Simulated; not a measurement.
# Electric field gradients in Sb₂WO₆

The cell is a Materials Project structure (computed, not necessarily an observed phase).

Space group P2_1 (No. 4); a = 5.5575, b = 4.9745, c = 9.2543 Å, β = 96.47°.

| site | Wyckoff | site symmetry | x | y | z |
| --- | --- | --- | --- | --- | --- |
| Sb1 | 2a | 1 | 0.6113 | 0.9493 | 0.1681 |
| Sb2 | 2a | 1 | 0.1132 | 0.5497 | 0.1665 |
| W | 2a | 1 | 0.7560 | 0.5374 | 0.5086 |
| O7 | 2a | 1 | 0.4653 | 0.2795 | 0.4420 |
| O8 | 2a | 1 | 0.9650 | 0.2254 | 0.4406 |
| O11 | 2a | 1 | 0.7638 | 0.3496 | 0.6872 |
| O12 | 2a | 1 | 0.7326 | 0.6425 | 0.3112 |
| O15 | 2a | 1 | 0.3876 | 0.6862 | 0.0605 |
| O16 | 2a | 1 | 0.8900 | 0.8194 | 0.0644 |

One atom of each set is listed.

The numbers come from a DFT calculation (PBE, plane waves and PAW, scalar-relativistic, 420 eV cutoff, Γ-centred 5×5×3 k-points, Fermi–Dirac smearing 0.02 eV).

V_zz is the principal component of the electric field gradient with the largest magnitude, η = (V_xx − V_yy)/V_zz and C_Q = eQV_zz/h.

121Sb: I = 5/2, Q = -543.0 mb; 17O: I = 5/2, Q = -25.58 mb. Q values from Pyykkö, Mol. Phys. 116, 1328 (2018).

(1) What field gradients does the calculation give at each kind of site?

Results:

(1) 

| site | atoms | first shell | V_zz (10²¹ V/m²) | η | C_Q (MHz) |
| --- | --- | --- | --- | --- | --- |
| Sb1 | 2 | 3 O at 1.99–2.08 Å; also 2 O at 2.42–2.65 Å | -34.1 | 0.37 | 448 |
| Sb2 | 2 | 3 O at 1.99–2.08 Å; also 2 O at 2.42–2.67 Å | -35.5 | 0.33 | 466 |
| W | 2 | 6 O at 1.82–2.10 Å | -22.5 | 0.89 | – |
| O7 | 2 | 2 W at 1.82–2.10 Å, angle 148°; also 2 Sb at 3.20–3.32 Å | 2.73 | 0.48 | -1.69 |
| O8 | 2 | 2 W at 1.83–2.08 Å, angle 142°; also 2 Sb at 3.19–3.32 Å | 3.33 | 0.38 | -2.06 |
| O11 | 2 | 1 W at 1.89 Å, 1 Sb at 2.08 Å, angle 154°; also 1 Sb at 2.65 Å | 4.71 | 0.59 | -2.91 |
| O12 | 2 | 1 W at 1.89 Å, 1 Sb at 2.08 Å, angle 143°; also 1 Sb at 2.67 Å | 6.21 | 0.41 | -3.84 |
| O15 | 2 | 2 Sb at 1.99–2.02 Å, angle 116°; also 1 Sb at 2.42 Å | -8.57 | 0.69 | 5.30 |
| O16 | 2 | 2 Sb at 1.99–2.02 Å, angle 117°; also 1 Sb at 2.42 Å | -8.48 | 0.76 | 5.24 |

At O7 and O8 V_zz runs parallel to the line that joins its two neighbours (within 8°) in each case. At O11 and O12 V_zz points along the longer of its two bonds, to Sb (within 7°) in each case. At O15 V_zz stands upright on the plane of its two bonds (within 4°).

W has no stable isotope with a ground-state quadrupole moment in the table, so no C_Q is given.

At this cell the principal stresses reach 5 GPa in size with PBE, which can matter for small gradients. The largest force is 0.6 eV/Å, so the atoms aren't at the calculated equilibrium and relaxing them would move these values. Without spin–orbit coupling the gradients at and beside W can be off by some per cent, at some sites by more. With these PAW files V_zz is typically within 2 to 3 % of all-electron values, but misses above 10 % occur on Sb.

Hardware: 1 thread of Arm Neoverse V1 (aarch64; 8 cores open to the job, memory cap 2.5 GiB, no GPU), a shared host with a load of 0.6 a core. Wall time 2.1 min, CPU time 2.1 min, peak memory 0.74 GiB.
